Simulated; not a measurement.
CaNi2:

```
CELL_PARAMETERS angstrom
0.00000 3.56266 3.56266
3.56266 0.00000 3.56266
3.56266 3.56266 0.00000
ATOMIC_POSITIONS crystal
Ni 0.12500 0.12500 0.62500
Ni 0.12500 0.62500 0.12500
Ni 0.62500 0.12500 0.12500
Ni 0.12500 0.12500 0.12500
Ca 0.75000 0.75000 0.75000
Ca 0.50000 0.50000 0.50000
```

The cell is a database's computed one.

- Program: an electronic-structure code
- Task: relaxation of cell and atoms
- Functional: revPBE
- Potentials or basis: built-in PAW
- Cutoff: 420 eV (not typed: the program's choice for these potentials)
- k mesh: 7 × 7 × 7
- Occupations: fermi-dirac, width 0.05 eV
- Spin: collinear spin, ferromagnetic start
- Starting moments: [1.0, 1.0, 1.0, 1.0, 0.0, 0.0] μB

At the start: volume 15.07 Å³/atom.

Task: Where does the relaxation end?

Result: It ends after 5 steps and the volume is 16.00 Å³/atom (+6.1 %); space group Fd-3m (No. 227, to 0.05 Å); moment 0.00 μB per cell.

Step by step:
```tsv
step	energy change (eV)	largest force (eV/Å)	volume (Å³)
1	0.0000	0.0000	90.44
2	-0.0894	0.0000	94.91
3	-0.0924	0.0000	95.89
4	-0.0924	0.0000	95.98
5	-0.0932	0.0000	95.98
```

Final structure:
```
Ni Ca
1.0
     0.00000    3.63404    3.63404
     3.63404    0.00000    3.63404
     3.63404    3.63404    0.00000
Ni Ca
4 2
Direct
  0.12500 0.12500 0.62500
  0.12500 0.62500 0.12500
  0.62500 0.12500 0.12500
  0.12500 0.12500 0.12500
  0.75000 0.75000 0.75000
  0.50000 0.50000 0.50000
```

Caveat: the plane-wave basis is chosen anew once the cell has moved, so the energies of steps on either side of that aren't comparable; the PAW data sets come from PBE, with cores solved anew for the run's functional, which leaves a small shift of forces and pressure; the starting moments weren't kept.

The revPBE cell relaxation behind this (6 atoms in its input) needed 1.7 min of wall time on 2 threads of Intel Xeon at 2.5 GHz (Skylake/Cascade Lake), with a peak memory of 0.55 GiB. Launch command: `dft run input.yaml --threads 2 --pin off --max-ram 5632MiB --backend cpu --events-out ev --progress --plain --runs-dir out`. The host was shared with other jobs. The program was a development build.
